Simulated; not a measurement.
PtRh: hydrostatic pressure series

The calculation used DFT PBEsol, scalar-relativistic, plane waves, PAW. Run with 420 eV cutoff, 18×18×18 k-mesh, Gaussian smearing of 0.10 eV, no spin polarisation.

Reference structure (relaxed):

```yaml
crystal:
  lattice:
    - [1.36321, 0.78705, 4.43414]
    - [-1.36321, 0.78705, 4.43414]
    - [0.00000, -1.57410, 4.43414]
  atoms:
    - { symbol: Rh, position: [0.50000, 0.50000, 0.50000] }
    - { symbol: Pt, position: [0.00000, 0.00000, 0.00000] }
```

Cell and atoms are relaxed at each pressure within the symmetry of the start, at zero temperature, so transitions that lower the symmetry aren't seen. The k-mesh given is that at zero pressure and may differ at others. a, b and c are the lengths of the cell vectors above. ΔH is E + PV over the energy at zero pressure.

Spin–orbit coupling is left out, which can shift energies with elements as heavy as these.

```csv
P (GPa),V (Å³/atom),V/V0,a (Å),b (Å),c (Å),ΔH (eV/atom)
-3,14.42,1.011,4.722,4.722,4.722,-0.269
0,14.27,1.000,4.705,4.705,4.705,0.000
3,14.13,0.990,4.690,4.690,4.690,0.266
8,13.91,0.975,4.666,4.666,4.666,0.703
15,13.64,0.955,4.635,4.635,4.635,1.305
30,13.14,0.920,4.579,4.579,4.579,2.557
60,12.38,0.867,4.490,4.490,4.490,4.941
```

Run times: 7 of the runs behind this (inputs of 2 atoms) took 58 to 92 s of wall time each (median 60 s), on one thread (processor not recorded). Of these: PBEsol cell relaxation, 92 s. The program was a development build.
